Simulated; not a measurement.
# A series in volume scale on ZrS

All results are calculated. Periodic Kohn-Sham DFT of a crystal at fixed atoms, scaled to volume_scale times the given cell; pressure positive in compression, energy less spherical unpolarised free atoms, largest_vzz the field gradient of largest size among the nuclei.

The cell before it is scaled or strained (space group Fm-3m, No. 225):
```
CELL_PARAMETERS angstrom
0.00000 2.62350 2.62350
2.62350 0.00000 2.62350
2.62350 2.62350 0.00000
ATOMIC_POSITIONS crystal
Zr 0.00000 0.00000 0.00000
S 0.50000 0.50000 0.50000
```

Settings of every row: method all-electron LAPW; functional PBE; relativity scalar; k mesh 11x11x11; filling fermi-dirac; smearing width 0.05 eV; basis error target 0.5 meV/atom; nucleus gaussian.

Atom start moment: 0 on all atoms.

Limits: the cell comes from a prototype or a list of computed structures and needn't be the stable phase.

```
row  volume scale  V (Å³/atom)  pressure (GPa)  energy less free atoms (eV/atom)
  1          0.96       17.335           4.422                           -7.0794
  2          0.98       17.696           1.409                           -7.0859
  3             1       18.057               ?                                 ?
  4          1.02       18.418            -3.7                           -7.0803
  5          1.04       18.779          -5.858                           -7.0695
```

Question: what pressure and energy less free atoms should row 3 give?

Worked fit of pressure. Take u = (V_r/V)^(2/3) − 1 with V_r = 18.057 Å³ an atom, which is twice the finite (Eulerian) strain; such expansions in the strain, on which the Birch-Murnaghan equation of state is built, carry the rest volume and the bulk modulus. The shown rows have u = 0.02758, 0.01355, -0.01311, -0.0258. Least squares give pressure = −1.2871 + 191.547 × u + 559 × u² GPa; a straight line predicts inner rows, each left out in turn, worse (root mean square 0.23 against 0.0053 GPa). The rows lie off it by 0.001, -0.002, 0.002, -0.001. The pressure vanishes at u = 0.0066, or V = 17.88 Å³ an atom, and there the bulk modulus at fixed shape and fractions is B = −V dP/dV = (2/3)(1 + u) dP/du = 133 GPa. The withheld row has u = 0, so the fit gives −1.2871 + 191.547 × (0) + 559 × (0)² = -1.287 GPa.

The calculation gave -1.288 GPa. The fit lies 0.001 GPa (0.0097 % of the column's range) above it, one unit of the last digit.

Worked fit of energy less free atoms. Take u = (V_r/V)^(2/3) − 1 with V_r = 18.057 Å³ an atom, which is twice the finite (Eulerian) strain; such expansions in the strain, on which the Birch-Murnaghan equation of state is built, carry the rest volume and the bulk modulus. The shown rows have u = 0.02758, 0.01355, -0.01311, -0.0258. Least squares give energy less free atoms = −7.08597 − 0.2152 × u + 16.43 × u² eV/atom; a straight line predicts inner rows, each left out in turn, worse (root mean square 0.0068 against 6.9e-05 eV/atom). All shown rows lie on it to the printed digit. Its lowest point lies at u = 0.0065, or V = 17.88 Å³ an atom, and the curvature there gives the bulk modulus at fixed shape and fractions, B = (4/9)(1 + u)² E″(u)/V = 133 GPa. The withheld row has u = 0, so the fit gives −7.08597 − 0.2152 × (0) + 16.43 × (0)² = -7.0860 eV/atom.

The calculation gave -7.086 eV/atom. The fit meets it to the printed digit.

Run times: 5 timed runs behind this (inputs of 2 atoms) took 11 to 19 s of wall time each (median 12 s), on one thread (processor not recorded). The program was a development build.
